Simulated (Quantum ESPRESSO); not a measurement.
# PrO2 (Fm-3m) in Quantum ESPRESSO: convergence with wavefunction cutoff

Aim: find how far wavefunction cutoff must go before the results for PrO2 settle, at PBE. This setting moves, with any that are tied to it; all else stays.

Everything below comes from runs of Quantum ESPRESSO 7.5. Logs are shortened: lines on timing, memory, paths and dates and some standing lists are left out, and cuts for length are marked.

## 1. Starting point

It takes space group Fm-3m (No. 225, cubic). The conventional cell has a = 5.381 Å, b = 5.381 Å, c = 5.381 Å, α = 90.00°, β = 90.00°, γ = 90.00°. Pr (site symmetry m-3m) is surrounded by 8 O at 2.33 Å. Around O (site symmetry -43m) lie 4 Pr at 2.33 Å.

## 2. With wavefunction cutoff 22 Ry

pw.in reads:

```
&CONTROL
  calculation = 'scf'
  prefix = 'pwscf'
  outdir = './tmp'
  pseudo_dir = './pseudo'
  tprnfor = .true.
  tstress = .true.
  disk_io = 'nowf'
/
&SYSTEM
  ibrav = 0
  nat = 3
  ntyp = 2
  ecutwfc = 22
  ecutrho = 440
  nbnd = 22
  occupations = 'smearing'
  smearing = 'gaussian'
  degauss = 0.00999582
  nspin = 2
  starting_magnetization(1) = 0.1538
  starting_magnetization(2) = 0
/
&ELECTRONS
  conv_thr = 6d-10
  electron_maxstep = 120
  mixing_beta = 0.3
/
ATOMIC_SPECIES
Pr   140.9077 Pr.paw.z_13.atompaw.wentzcovitch.v1.2.upf
O     15.9990 O.pbe-n-kjpaw_psl.0.1.UPF
CELL_PARAMETERS angstrom
   0.0000000000    2.6905000000    2.6905000000
   2.6905000000    0.0000000000    2.6905000000
   2.6905000000    2.6905000000    0.0000000000
ATOMIC_POSITIONS crystal
Pr     0.0000000000    0.0000000000    0.0000000000
O      0.7500000000    0.7500000000    0.7500000000
O      0.2500000000    0.2500000000    0.2500000000
K_POINTS automatic
9 9 9 0 0 0
```

Potentials or basis: SSSP 1.3 efficiency PBE.

Launch:

```
OMP_NUM_THREADS=1 pw.x -in pw.in > pw.out
```

Wall time 2 min (1 thread of Arm Neoverse V1, shared host); peak memory 0.44 GiB.

What came out:

| Item | Value |
| --- | --- |
| Free energy | -8044.6647 eV |
| Pressure | -133.4 GPa |
| Band gap on the k mesh | none (metal or under the smearing width) |
| Net moment | 1.00 μB per cell |
| Absolute moment | 1.44 μB per cell |
| Site moments | Pr +1.14; O -0.11 μB |
| Valence electrons inside the program's atomic spheres | Pr 8.25; O 6.11 |

## 3. With wavefunction cutoff 28 Ry

pw.in: that of step 2 with these lines changed.

```diff
@@ -13,3 +13,3 @@
   ntyp = 2
-  ecutwfc = 22
+  ecutwfc = 28
   ecutrho = 440
```

Potentials or basis: SSSP 1.3 efficiency PBE.

Launch:

```
OMP_NUM_THREADS=1 pw.x -in pw.in > pw.out
```

Wall time 2 min (1 thread of Arm Neoverse V1, shared host); peak memory 0.45 GiB.

Results:

```yaml
Free_energy: -8052.9950 eV
Pressure: -45.9 GPa
Band_gap_on_the_k_mesh: none (metal or under the smearing width)
Net_moment: 1.00 μB per cell
Absolute_moment: 1.45 μB per cell
Site_moments: Pr +1.15; O -0.11 μB
Valence_electrons_inside_the_program's_atomic_spheres: Pr 8.25; O 6.15
```

## 4. With wavefunction cutoff 33 Ry

pw.in: that of step 3 with these lines changed.

```diff
@@ -13,3 +13,3 @@
   ntyp = 2
-  ecutwfc = 28
+  ecutwfc = 33
   ecutrho = 440
```

Launch:

```
OMP_NUM_THREADS=1 pw.x -in pw.in > pw.out
```

Wall time 2.5 min (1 thread of Arm Neoverse V1, shared host); peak memory 0.45 GiB.

What came out:

```yaml
Free_energy: -8055.0320 eV
Pressure: -12.5 GPa
Band_gap_on_the_k_mesh: none (metal or under the smearing width)
Net_moment: 1.00 μB per cell
Absolute_moment: 1.46 μB per cell
Site_moments: Pr +1.15; O -0.11 μB
Valence_electrons_inside_the_program's_atomic_spheres: Pr 8.26; O 6.16
```

## 5. With wavefunction cutoff 38 Ry

pw.in: that of step 4 with these lines changed.

```diff
@@ -13,3 +13,3 @@
   ntyp = 2
-  ecutwfc = 33
+  ecutwfc = 38
   ecutrho = 440
```

Launch:

```
OMP_NUM_THREADS=1 pw.x -in pw.in > pw.out
```

Wall time 2.8 min (1 thread of Arm Neoverse V1, shared host); peak memory 0.46 GiB.

What came out:

```yaml
Free_energy: -8055.6113 eV
Pressure: 1.0 GPa
Band_gap_on_the_k_mesh: none (metal or under the smearing width)
Net_moment: 1.00 μB per cell
Absolute_moment: 1.46 μB per cell
Site_moments: Pr +1.15; O -0.11 μB
Valence_electrons_inside_the_program's_atomic_spheres: Pr 8.26; O 6.17
```

## 6. With wavefunction cutoff 44 Ry

pw.in: that of step 5 with these lines changed.

```diff
@@ -13,3 +13,3 @@
   ntyp = 2
-  ecutwfc = 38
+  ecutwfc = 44
   ecutrho = 440
```

Potentials or basis: SSSP 1.3 efficiency PBE.

Launch:

```
OMP_NUM_THREADS=1 pw.x -in pw.in > pw.out
```

Wall time 2.5 min (1 thread of Arm Neoverse V1, shared host); peak memory 0.46 GiB.

It converged, with:

* Free energy: -8055.7511 eV
* Pressure: 5.9 GPa
* Band gap on the k mesh: none (metal or under the smearing width)
* Net moment: 1.00 μB per cell
* Absolute moment: 1.46 μB per cell
* Site moments: Pr +1.15; O -0.11 μB
* Valence electrons inside the program's atomic spheres: Pr 8.26; O 6.17

## 7. With wavefunction cutoff 50 Ry

pw.in: that of step 6 with these lines changed.

```diff
@@ -13,3 +13,3 @@
   ntyp = 2
-  ecutwfc = 44
+  ecutwfc = 50
   ecutrho = 440
```

Launch:

```
OMP_NUM_THREADS=1 pw.x -in pw.in > pw.out
```

It took 3.2 min on 1 thread of Arm Neoverse V1, shared host; peak memory 0.47 GiB.

The run converged. Its results:

- Free energy: -8055.7622 eV
- Pressure: 6.5 GPa
- Band gap on the k mesh: none (metal or under the smearing width)
- Net moment: 1.00 μB per cell
- Absolute moment: 1.46 μB per cell
- Site moments: Pr +1.15; O -0.11 μB
- Valence electrons inside the program's atomic spheres: Pr 8.26; O 6.17

## 8. With wavefunction cutoff 55 Ry

pw.in: that of step 7 with these lines changed.

```diff
@@ -13,3 +13,3 @@
   ntyp = 2
-  ecutwfc = 50
+  ecutwfc = 55
   ecutrho = 440
```

Launch:

```
OMP_NUM_THREADS=1 pw.x -in pw.in > pw.out
```

Wall time 4.5 min (1 thread of Arm Neoverse V1, shared host); peak memory 0.47 GiB.

It converged, with:

- Free energy: -8055.7656 eV
- Pressure: 6.4 GPa
- Band gap on the k mesh: none (metal or under the smearing width)
- Net moment: 1.00 μB per cell
- Absolute moment: 1.46 μB per cell
- Site moments: Pr +1.15; O -0.11 μB
- Valence electrons inside the program's atomic spheres: Pr 8.26; O 6.17

## 9. With wavefunction cutoff 66 Ry

pw.in: that of step 8 with these lines changed.

```diff
@@ -13,4 +13,4 @@
   ntyp = 2
-  ecutwfc = 55
-  ecutrho = 440
+  ecutwfc = 66
+  ecutrho = 528
   nbnd = 22
```

Potentials or basis: SSSP 1.3 efficiency PBE.

Launch:

```
OMP_NUM_THREADS=1 pw.x -in pw.in > pw.out
```

Run time: 4.6 min. Hardware: 1 thread of Arm Neoverse V1, shared host; peak memory 0.63 GiB.

It converged, with:

| Property | Result |
| --- | --- |
| Free energy | -8055.7849 eV |
| Pressure | 6.2 GPa |
| Band gap on the k mesh | none (metal or under the smearing width) |
| Net moment | 1.00 μB per cell |
| Absolute moment | 1.46 μB per cell |
| Site moments | Pr +1.15; O -0.11 μB |
| Valence electrons inside the program's atomic spheres | Pr 8.26; O 6.17 |

## 10. With wavefunction cutoff 82 Ry

pw.in: that of step 9 with these lines changed.

```diff
@@ -13,4 +13,4 @@
   ntyp = 2
-  ecutwfc = 66
-  ecutrho = 528
+  ecutwfc = 82
+  ecutrho = 656
   nbnd = 22
```

Potentials or basis: SSSP 1.3 efficiency PBE.

Launch:

```
OMP_NUM_THREADS=1 pw.x -in pw.in > pw.out
```

pw.out:

```text
This program is part of the open-source Quantum ESPRESSO suite
     for quantum simulation of materials; please cite
         "P. Giannozzi et al., J. Phys.:Condens. Matter 21 395502 (2009);
         "P. Giannozzi et al., J. Phys.:Condens. Matter 29 465901 (2017);
         "P. Giannozzi et al., J. Chem. Phys. 152 154105 (2020);
     in publications or presentations arising from this work. More details at

     file Pr.paw.z_13.atompaw.wentzcovitch.v1.2.upf: wavefunction(s)  6S 0P 5D 0D 0F renormalized
     file O.pbe-n-kjpaw_psl.0.1.UPF: wavefunction(s)  2P renormalized
     Message from routine setup:
     using ibrav=0 with symmetry is DISCOURAGED, use correct ibrav instead

     G-vector sticks info
     --------------------
     sticks:   dense  smooth     PW     G-vecs:    dense   smooth      PW
     Sum        2347    1159    349                74825    26469    4279

     Using Slab Decomposition

     bravais-lattice index     =            0
     lattice parameter (alat)  =       7.1903  a.u.
     unit-cell volume          =     262.8607 (a.u.)^3
     number of atoms/cell      =            3
     number of atomic types    =            2
     number of electrons       =        25.00
     number of Kohn-Sham states=           22
     kinetic-energy cutoff     =      82.0000  Ry
     charge density cutoff     =     656.0000  Ry
     scf convergence threshold =      6.0E-10
     mixing beta               =       0.3000
     number of iterations used =            8  plain     mixing
     Exchange-correlation= SLA  PW   PBX  PBC
                           (   1   4   3   4   0   0   0)

     celldm(1)=   7.190298  celldm(2)=   0.000000  celldm(3)=   0.000000
     celldm(4)=   0.000000  celldm(5)=   0.000000  celldm(6)=   0.000000

     crystal axes: (cart. coord. in units of alat)
               a(1) = (   0.000000   0.707107   0.707107 )
               a(2) = (   0.707107   0.000000   0.707107 )
               a(3) = (   0.707107   0.707107   0.000000 )

[... 107 lines left out ...]

     total energy              =    -591.61207453 Ry
     estimated scf accuracy    <       1.68631488 Ry
[... 204 lines left out ...]
     iteration # 22     ecut=    82.00 Ry     beta= 0.30
     Davidson diagonalization with overlap
     ethr =  7.77E-11,  avg # of iterations =  2.6

     Magnetic moment per site  (integrated on atomic sphere of radius R)
     atom   1 (R=0.253)  charge=  8.2577  magn=  1.1490
     atom   2 (R=0.253)  charge=  6.1679  magn= -0.1131
     atom   3 (R=0.253)  charge=  6.1679  magn= -0.1131

     End of self-consistent calculation

 ------ SPIN UP ------------

          k = 0.0000 0.0000 0.0000 (  3287 PWs)   bands (ev):

   -22.9044  -5.4387  -4.2948  -4.2804  -4.2804  -4.2804   7.1489   7.1489
     7.1489  10.2996  10.2996  10.2996  12.6004  12.6004  12.6004  12.6769
    13.2684  13.2684  13.2684  17.1478  17.1478  18.0494

          k = 0.0786 0.0786-0.0786 (  3305 PWs)   bands (ev):
[... 199 lines left out ...]
   -22.6752  -7.3731  -6.9837  -4.8224  -2.5312  -2.0084   7.9908   8.6583
     9.6254   9.9364  10.1527  10.5544  12.2634  12.3833  12.3902  12.6859
    12.7527  12.7620  13.4426  17.3568  18.6358  20.1057

 ------ SPIN DOWN ----------

          k = 0.0000 0.0000 0.0000 (  3287 PWs)   bands (ev):

   -22.3573  -5.5729  -4.4860  -3.8616  -3.8616  -3.8616   7.0579   7.0579
     7.0579  10.3918  10.3918  10.3918  13.3029  13.3029  13.3029  13.4852
    14.0645  14.0645  14.0645  17.4061  17.4061  18.1173

          k = 0.0786 0.0786-0.0786 (  3305 PWs)   bands (ev):
[... 199 lines left out ...]
   -22.1095  -7.3203  -6.9344  -4.4398  -2.3581  -1.8309   7.9201   8.6368
     9.5521   9.8733  10.1795  10.4445  13.2426  13.2840  13.2902  13.4248
    13.5161  13.5257  14.0404  17.4999  18.9142  20.2466

     the Fermi energy is    12.3649 ev

!    total energy              =    -592.09034725 Ry
     total all-electron energy =      -809.784132 Ry
     estimated scf accuracy    <          4.8E-10 Ry
     smearing contrib. (-TS)   =      -0.00516057 Ry
     internal energy E=F+TS    =    -592.08518669 Ry

     The total energy is F=E-TS. E is the sum of the following terms:
     one-electron contribution =     -14.23619858 Ry
     hartree contribution      =      28.72178910 Ry
     xc contribution           =     -27.06979192 Ry
     ewald contribution        =    -140.98442809 Ry
     one-center paw contrib.   =    -438.51655719 Ry

     total magnetization       =     1.00 Bohr mag/cell
     absolute magnetization    =     1.46 Bohr mag/cell

     convergence has been achieved in  22 iterations

     Forces acting on atoms (cartesian axes, Ry/au):

     atom    1 type  1   force =     0.00000000    0.00000000    0.00000000
     atom    2 type  2   force =     0.00000000    0.00000000    0.00000000
     atom    3 type  2   force =     0.00000000    0.00000000    0.00000000

     Total force =     0.000000     Total SCF correction =     0.000000

     Computing stress (Cartesian axis) and pressure

          total   stress  (Ry/bohr**3)                   (kbar)     P=       65.20
   0.00044319  -0.00000000   0.00000000           65.20       -0.00        0.00
  -0.00000000   0.00044319   0.00000000           -0.00       65.20        0.00
   0.00000000   0.00000000   0.00044319            0.00        0.00       65.20

=------------------------------------------------------------------------------=
   JOB DONE.
=------------------------------------------------------------------------------=
```

It took 5.6 min on 1 thread of Arm Neoverse V1, shared host; peak memory 0.83 GiB.

What came out:

```yaml
Free_energy: -8055.7996 eV
Pressure: 6.5 GPa
Band_gap_on_the_k_mesh: none (metal or under the smearing width)
Net_moment: 1.00 μB per cell
Absolute_moment: 1.46 μB per cell
Site_moments: Pr +1.15; O -0.11 μB
Valence_electrons_inside_the_program's_atomic_spheres: Pr 8.26; O 6.17
```

## 11. The series at a glance

```tsv
wavefunction cutoff	energy less the tightest run, at zero smearing (meV/atom)	pressure (GPa)	absolute moment (μB)	SCF cycles	CPU time (s)	peak memory (GiB)
22 Ry	3711.59	-133.42	1.44	22	120	0.44
28 Ry	934.97	-45.88	1.45	20	120	0.45
33 Ry	255.88	-12.46	1.46	22	150	0.45
38 Ry	62.78	1.00	1.46	24	170	0.46
44 Ry	16.17	5.88	1.46	23	150	0.46
50 Ry	12.47	6.54	1.46	22	190	0.47
55 Ry	11.33	6.41	1.46	30	270	0.47
66 Ry	4.88	6.25	1.46	25	280	0.63
82 Ry	0.00	6.52	1.46	22	340	0.83
```

Against the tightest run, the absolute moment stays within 0.02 μB from 22 Ry on. Not settled before the last step: the energy (to 1 meV/atom), the pressure (to 0.1 GPa). The tightest run that finished is the yardstick and may itself not be fully converged.

Caveats: the magnetic or orbital state may not be the lowest; spin-orbit coupling is left out, which moves the levels of the heavy elements; without U or exact exchange the f levels are misplaced, which can close gaps and shift moments and volumes.
